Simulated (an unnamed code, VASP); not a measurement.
# Cross-check of Si54HC54 (start site: H_i (antibonding, by C)) between VASP and the unnamed code, part 2 of 2

Aim: how closely do two programs agree when they are given the same cell, functional and k mesh? Of the first pair: The structure shown is the start of the unnamed-code relaxation below; VASP solves that cell, so the two are compared at the walk's first step.

VASP 6.6.1 and the unnamed code.

So far: Starting point; the unnamed code: relaxation, r2SCAN.

### Step 3. VASP: single point, r2SCAN, start cell, pair 1

Level of this step: r2SCAN; plane waves and PAW (Si, C, H) (VASP).

The same cell, functional and mesh now go to VASP, with its own data sets.

Lines of VASP's logs that name or quote its potential files are left out.

File INCAR:

```
SYSTEM = Si54HC54
PREC = Accurate
ENCUT = 580
EDIFF = 1E-06
NELM = 120
ISMEAR = 0
SIGMA = 0.01
LREAL = Auto
ALGO = Normal
METAGGA = R2SCAN
LASPH = .TRUE.
NELECT = 432
NBANDS = 296
LORBIT = 11
LWAVE = .FALSE.
LCHARG = .FALSE.
ISIF = 2
ISYM = 0
GGA_COMPAT = .FALSE.
EFERMI = MIDGAP
LMIXTAU = .TRUE.
NCORE = 2
```

File POSCAR:

```
Si54HC54
1.0
    9.3745348521      0.0000000000      0.0000000000
   -4.6872674261      8.1185853306      0.0000000000
    0.0000000000      0.0000000000     15.3344823687
Si C H
54 54 1
Direct
    0.1163843431      0.2224509476      0.8338042128
    0.2193277306      0.1098865090      0.3301105886
    0.2227107523      0.1161260197      0.6679359468
[... 1 atom line left out ...]
    0.9958760923      0.0005585949      0.4979063405
[... 2 atom lines left out ...]
    0.2281098349      0.4458261942      0.3330456077
    0.2281772695      0.4467062736      0.6657937161
[... 1 atom line left out ...]
    0.9972769302      0.3278435702      0.4982446630
[... 3 atom lines left out ...]
    0.2187409511      0.7754350966      0.6691654634
[... 1 atom line left out ...]
    0.0029470972      0.6635492245      0.5002879664
[... 1 atom line left out ...]
    0.4484986181      0.2266761911      0.8349407363
[... 1 atom line left out ...]
    0.5567410422      0.1107302521      0.6696448405
[... 1 atom line left out ...]
    0.3382935101      0.0016613732      0.4978556704
[... 1 atom line left out ...]
    0.4454451323      0.5539329596      0.8300415165
    0.5566525694      0.4400947769      0.3318332421
    0.5578444259      0.4426077763      0.6689179819
[... 1 atom line left out ...]
    0.3372731630      0.3378894091      0.4977779371
[... 2 atom lines left out ...]
    0.5551001357      0.7722564640      0.3326682230
    0.5595168180      0.7833561810      0.6653195559
[... 1 atom line left out ...]
    0.3357358918      0.6722767302      0.4983998688
[... 5 atom lines left out ...]
    0.6680641710      0.0054585865      0.5009939570
[... 1 atom line left out ...]
    0.7829221832      0.5610277917      0.8332508195
[... 1 atom line left out ...]
    0.8831058510      0.4431811521      0.6659845278
[... 1 atom line left out ...]
    0.6641690466      0.3346979664      0.4972064799
[... 2 atom lines left out ...]
    0.8829210853      0.7752381411      0.3337436424
    0.8877096968      0.7821707528      0.6674826547
[... 1 atom line left out ...]
    0.6664894833      0.6712768023      0.5012625021
[... 3 atom lines left out ...]
    0.1124729851      0.2195652232      0.7055578884
[... 1 atom line left out ...]
    0.2254071081      0.1164932019      0.5430844550
[... 3 atom lines left out ...]
    0.1112033194      0.5542697178      0.7048397031
[... 1 atom line left out ...]
    0.2272110863      0.4473997442      0.5434195821
[... 5 atom lines left out ...]
    0.2209864876      0.7759938146      0.5384147180
[... 3 atom lines left out ...]
    0.4405983554      0.2164125803      0.7089131370
[... 1 atom line left out ...]
    0.5494567892      0.1080844709      0.5410749969
[... 2 atom lines left out ...]
    0.3365887459      0.3390939293      0.3732365960
    0.4413587105      0.5510175502      0.7101438274
[... 1 atom line left out ...]
    0.5617034439      0.4473428377      0.5413671489
[... 2 atom lines left out ...]
    0.3379894747      0.6711298555      0.3726784421
    0.4476192409      0.8895392123      0.7107313268
[... 1 atom line left out ...]
    0.5591982480      0.7754427334      0.5408534048
[... 8 atom lines left out ...]
    0.6633198233      0.3291872772      0.3720850735
    0.7836455189      0.5588245754      0.7089656330
[... 1 atom line left out ...]
    0.8865984235      0.4396025729      0.5435419207
[... 2 atom lines left out ...]
    0.6715445826      0.6720566180      0.3752082308
    0.7807750211      0.8934238792      0.7101572611
[... 1 atom line left out ...]
    0.8876260381      0.7749534856      0.5444246372
[... 1 atom line left out ...]
    0.4913587693      0.5133747852      0.5636282199
```

File KPOINTS:

```
Points of the shifted mesh
1
Reciprocal
 0.2500000000  0.2500000000  0.2500000000 1
```

The projector-augmented-wave data sets are Si, C and H (PBE family, release 64).

Started as:

```
mpirun -np 8 vasp_std
```

Numbers of over 12 decimals in the logs are rounded to 6 here.

The program printed:

```text
[banner, memory and clock lines left out]
running    8 mpi-ranks, on    1 nodes
[...]
|                                                                             |
|               ----> ADVICE to this user running VASP <----                  |
|                                                                             |
|     You enforced a specific xc type in the INCAR file but a different       |
|     [... a line on the potential file left out ...]
|     I HOPE YOU KNOW WHAT YOU ARE DOING!                                     |
|                                                                             |

 LDA part: xc-table for (None), standard interpolation
 POSCAR, INCAR and KPOINTS ok, starting setup
[...]
entering main loop
       N       E                     dE             d eps       ncg     rms          rms(c)
DAV:   1     0.117007925004E+04    0.11701E+04   -0.21510E+05   592   0.148E+03
DAV:   2    -0.104357039190E+04   -0.22136E+04   -0.20835E+04   720   0.251E+02
DAV:   3    -0.120553214557E+04   -0.16196E+03   -0.16025E+03   728   0.625E+01
DAV:   4    -0.120940027104E+04   -0.38681E+01   -0.38492E+01   720   0.104E+01
DAV:   5    -0.120951971314E+04   -0.11944E+00   -0.11919E+00   728   0.172E+00BRMIX: very serious problems
 the old and the new charge density differ
 old charge density:   433.00000 new  432.00000
    0.640E+01
DAV:   6    -0.111147772301E+04    0.98042E+02   -0.28445E+02   688   0.227E+01    0.355E+01
DAV:   7    -0.105939118448E+04    0.52087E+02   -0.20037E+01   736   0.822E+00    0.146E+01
DAV:   8    -0.110724607849E+04   -0.47855E+02   -0.12920E+01   624   0.751E+00    0.101E+01
DAV:   9    -0.107830018357E+04    0.28946E+02   -0.41998E+00   640   0.438E+00    0.433E+00
[...]
DAV:  24    -0.105297506066E+04   -0.12860E-03   -0.59461E-05   640   0.167E-02    0.222E-02
DAV:  25    -0.105297507105E+04   -0.10387E-04   -0.53760E-06   616   0.511E-03    0.267E-02
DAV:  26    -0.105297507014E+04    0.90477E-06   -0.10185E-06   344   0.246E-03
   1 F= -.10529751E+04 E0= -.10529751E+04  d E =0.000000E+00
```

OUTCAR, selected parts (step 3):

```text
  FREE ENERGIE OF THE ION-ELECTRON SYSTEM (eV)
  ---------------------------------------------------
  free  energy   TOTEN  =     -1052.9750701449 eV

  energy  without entropy=    -1052.9750701449  energy(sigma->0) =    -1052.97507014
```

The cell is charged against a uniform background.

The run ends at a pressure of -10.29 GPa, with forces up to 3.7 eV/Å.

### Step 4. Side by side

Known differences besides the potentials themselves: VASP keeps PBE cores, the unnamed code makes them for the functional; fixed occupations in the unnamed code, narrow Gaussian smearing in VASP; the cutoff is 500 eV in the unnamed code and 580 eV in VASP (PREC = Accurate, projectors in real space). Total energies have different zeros and are not compared.

Forces on 8 of the 109 atoms, those with the largest forces and the largest differences (eV/Å; atoms numbered as in POSCAR):

```tsv
atom	unnamed code x, y, z	VASP x, y, z
Si1	-2.038, -0.219, -0.351	-2.034, -0.217, -0.349
Si27	0.569, -0.479, 2.185	0.563, -0.476, 2.181
Si29	-1.767, -2.556, -0.794	-1.765, -2.547, -0.794
Si47	2.075, -1.304, -0.309	2.060, -1.295, -0.303
Si53	2.561, 1.825, -1.922	2.552, 1.822, -1.913
C81	1.071, 0.941, -1.909	1.063, 0.939, -1.902
C83	-1.941, 0.857, 0.906	-1.887, 0.827, 0.883
H109	0.371, -0.451, -0.027	0.332, -0.429, -0.013
```

The forces differ by 5.8 meV/Å r.m.s., which is 0.7 % of the r.m.s. force of 0.838 eV/Å (both taken over all components). VASP's last cycles still show a density residual of 3e-03, so its state may not be settled. The cell carries a charge of +1 e against a uniform background, so its pressure also hangs on how the neutralising background is counted, and in a defect's cell a gap may be the spacing between its levels.

### Step 5. The unnamed code: relaxation, r2SCAN

This run makes the geometry at which the two programs are then compared.

The structure compared here is the end of the unnamed-code relaxation.

This is the run of step 2 again, met here at its other cell.

### Step 6. VASP: single point, r2SCAN, relaxed atoms in a fixed cell, pair 2

The same cell, functional and mesh now go to VASP, with its own data sets.

INCAR is that of step 3.

File POSCAR:

```
Si54HC54
1.0
    9.3745348518      0.0000000010      0.0000000000
   -4.6872674300      8.1185853279      0.0000000000
    0.0000000000      0.0000000000     15.3344823700
Si C H
54 54 1
Direct
    0.1120551058      0.2218205482      0.8336280332
    0.2213245113      0.1100435592      0.3315891767
    0.2224595357      0.1107378320      0.6678199704
[... 1 atom line left out ...]
    0.9993785905      0.0012012052      0.4991947491
[... 2 atom lines left out ...]
    0.2210988823      0.4454189873      0.3321092821
    0.2221519012      0.4435297436      0.6672812001
[... 1 atom line left out ...]
    0.9976060759      0.3337554811      0.4992338057
[... 3 atom lines left out ...]
    0.2233199812      0.7776003352      0.6668536431
[... 1 atom line left out ...]
    0.0016794116      0.6678972268      0.4991363496
[... 1 atom line left out ...]
    0.4453529443      0.2214458710      0.8343283274
[... 1 atom line left out ...]
    0.5564521163      0.1113138000      0.6672085976
[... 1 atom line left out ...]
    0.3329559816      0.9989767450      0.4991002650
[... 1 atom line left out ...]
    0.4453876978      0.5554635113      0.8339524216
    0.5554360627      0.4454612928      0.3324883450
    0.5578625119      0.4438280204      0.6720035694
[... 1 atom line left out ...]
    0.3165760569      0.3196790945      0.4961093614
[... 2 atom lines left out ...]
    0.5554132019      0.7794813767      0.3321979952
    0.5572770122      0.7786978167      0.6672173668
[... 1 atom line left out ...]
    0.3334450858      0.6675190477      0.4986096196
[... 5 atom lines left out ...]
    0.6669133546      0.0027479483      0.4992669244
[... 1 atom line left out ...]
    0.7795590062      0.5556093468      0.8343919041
[... 1 atom line left out ...]
    0.8895381358      0.4444086996      0.6672361549
[... 1 atom line left out ...]
    0.6670460385      0.3330907829      0.4976892504
[... 2 atom lines left out ...]
    0.8903862567      0.7792238358      0.3317031289
    0.8903827230      0.7786438351      0.6677887856
[... 1 atom line left out ...]
    0.6801805173      0.6825096912      0.4967990833
[... 3 atom lines left out ...]
    0.1118122710      0.2217515600      0.7083165850
[... 1 atom line left out ...]
    0.2206389891      0.1079413606      0.5422496125
[... 3 atom lines left out ...]
    0.1121367876      0.5552217860      0.7079847176
[... 1 atom line left out ...]
    0.2213959196      0.4433906425      0.5412464171
[... 5 atom lines left out ...]
    0.2232166306      0.7775604897      0.5416615296
[... 3 atom lines left out ...]
    0.4451002435      0.2212305726      0.7090546998
[... 1 atom line left out ...]
    0.5549500224      0.1137278983      0.5417504683
[... 2 atom lines left out ...]
    0.3318642735      0.3329628020      0.3738308322
    0.4455412786      0.5553765434      0.7083179907
[... 1 atom line left out ...]
    0.5557859838      0.4478839168      0.5448661893
[... 2 atom lines left out ...]
    0.3332586576      0.6674492522      0.3740517978
    0.4456440415      0.8887590837      0.7080016560
[... 1 atom line left out ...]
    0.5573671981      0.7792313698      0.5413060709
[... 8 atom lines left out ...]
    0.6657142752      0.3348340284      0.3743527477
    0.7800808635      0.5560895521      0.7091916764
[... 1 atom line left out ...]
    0.8867188284      0.4458028880      0.5417636093
[... 2 atom lines left out ...]
    0.6676663318      0.6687318708      0.3740457594
    0.7791017961      0.8890395391      0.7083168929
[... 1 atom line left out ...]
    0.8931043299      0.7804814230      0.5422822932
[... 1 atom line left out ...]
    0.4819938418      0.5111761203      0.5451870832
```

KPOINTS is that of step 3.

Started as:

```
mpirun -np 8 vasp_std
```

The program printed:

```text
[banner, memory and clock lines left out]
running    8 mpi-ranks, on    1 nodes
[...]
[... a notice as in an earlier step ...]

 LDA part: xc-table for (None), standard interpolation
 POSCAR, INCAR and KPOINTS ok, starting setup
[...]
entering main loop
       N       E                     dE             d eps       ncg     rms          rms(c)
DAV:   1     0.116616303161E+04    0.11662E+04   -0.21508E+05   592   0.148E+03
DAV:   2    -0.104724734749E+04   -0.22134E+04   -0.20849E+04   720   0.251E+02
DAV:   3    -0.120854074050E+04   -0.16129E+03   -0.15959E+03   736   0.624E+01
DAV:   4    -0.121235860523E+04   -0.38179E+01   -0.38002E+01   720   0.104E+01
DAV:   5    -0.121247547892E+04   -0.11687E+00   -0.11666E+00   728   0.171E+00BRMIX: very serious problems
 the old and the new charge density differ
 old charge density:   433.00000 new  432.00000
    0.638E+01
DAV:   6    -0.111541497887E+04    0.97061E+02   -0.28363E+02   688   0.225E+01    0.354E+01
DAV:   7    -0.106285877633E+04    0.52556E+02   -0.18647E+01   720   0.795E+00    0.146E+01
DAV:   8    -0.111108352443E+04   -0.48225E+02   -0.13399E+01   624   0.755E+00    0.100E+01
DAV:   9    -0.108229004556E+04    0.28793E+02   -0.42759E+00   640   0.439E+00    0.430E+00
[...]
DAV:  30    -0.105670924443E+04   -0.51895E-05   -0.15777E-06   376   0.299E-03    0.337E-02
DAV:  31    -0.105670924614E+04   -0.17131E-05   -0.11378E-06   344   0.218E-03    0.358E-02
DAV:  32    -0.105670924606E+04    0.81927E-07   -0.60912E-07   344   0.150E-03
   1 F= -.10567092E+04 E0= -.10567092E+04  d E =0.000000E+00
```

OUTCAR, selected parts (step 6):

```text
  FREE ENERGIE OF THE ION-ELECTRON SYSTEM (eV)
  ---------------------------------------------------
  free  energy   TOTEN  =     -1056.7092460600 eV

  energy  without entropy=    -1056.7092460600  energy(sigma->0) =    -1056.70924606
```

The run ends at a pressure of -10.92 GPa, with forces up to 0.068 eV/Å.

### Step 7. Side by side

Both answers:

```tsv
quantity	unnamed code	VASP	difference
gap on the k mesh (eV)	2.991	3.003	-0.011
```

The largest component of a force difference here is 67 meV/Å. A gap on the mesh is an upper bound, since the band edges may lie between its points. VASP's last cycles still show a density residual of 4e-03, so its state may not be settled. The cell carries a charge of +1 e against a uniform background, so its pressure also hangs on how the neutralising background is counted, and in a defect's cell a gap may be the spacing between its levels.

### Step 8. Results

```yaml
r_m_s_force_difference_single_point_r2scan_start_cell_pair_1: 0.70 % of the r.m.s. force
difference_in_gap_on_the_k_mesh_single_point_r2scan_relaxed_atoms_in_a_fixed_cell_pair_2: -0.011 eV
```

**Reading.** The r.m.s. force difference is 0.70 % of the r.m.s. force (single point, r2SCAN, start cell, pair 1), within the 3 % picked in this series as the mark of a large difference. Such differences can come from data sets, numerical settings and the points named under the comparisons, not from the functional's error against experiment.

[Lines on the potential files, build, host, timing and source positions are cut from VASP's logs without a mark.]

[Logs are printed without paths, hosts, clocks, repeated set-up lines and the standing remarks that a program may print on its own settings, such as how far it seeks lower states.]

[Hosts, paths, dates, database ids (printed as entryN), source tags and the programs' standing remarks are cut or masked in the printed files.]

[VASP runs that did not converge can be left out without a line of their own.]
